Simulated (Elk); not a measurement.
**Yb: Kohn–Sham core eigenvalues**

```xyz
2
Lattice="3.8529 0.0000 0.0000 -1.9264 3.3367 0.0000 0.0000 0.0000 6.3770" Properties=species:S:1:pos:R:3 pbc="T T T"
Yb    1.9264    1.1122    4.7828
Yb    0.0000    2.2245    1.5943
```

Atom numbers follow the list: Yb1, Yb2.

Structure from Materials Project entry mp-141 (possibly hypothetical), not relaxed further.

Where the f shell is localised, expect the real compound to differ from this run without U.

Computed with Elk 11.2.3 with local patches, DFT, PBE, all-electron APW+lo, Dirac cores, scalar-relativistic bands.

Sampling and basis: a Γ-centred 9×9×5 k mesh, Fermi–Dirac smearing of 0.0816 eV, R·Kmax = 8 on the mean sphere radius, lmax = 10, no spin polarisation; no run of a second program bears this one out, and levels, gaps and moments can depend on Elk's basis and start.

Levels are Kohn–Sham eigenvalues in eV below the Fermi level. Cores are solved by the Dirac equation on point nuclei, without Breit or QED terms; the bands are scalar-relativistic. These are initial-state values: measured binding energies are usually larger (except deep s levels of the heaviest atoms), while splittings and shifts carry over better.

Yb1 (sphere radius 2.80 bohr, 68.19 e inside): 1s 61167.0, 2s 10355.0, 2p1/2 9875.6, 2p3/2 8828.5, 3s 2332.3, 3p1/2 2121.0, 3p3/2 1898.74, 3d3/2 1539.64, 3d5/2 1491.08, 4s 457.02, 4p1/2 371.54, 4p3/2 321.21, 4d3/2 180.76, 4d5/2 171.60

Problem. What are the spin–orbit splittings of the core shells of Yb1?

Solution. 2p 1047.1 eV, 3p 222.3 eV, 3d 48.6 eV, 4p 50.3 eV, 4d 9.2 eV.

Time and hardware: the Elk run behind this (2 atoms in its input) took 48 s (wall time) on one thread (processor not recorded).
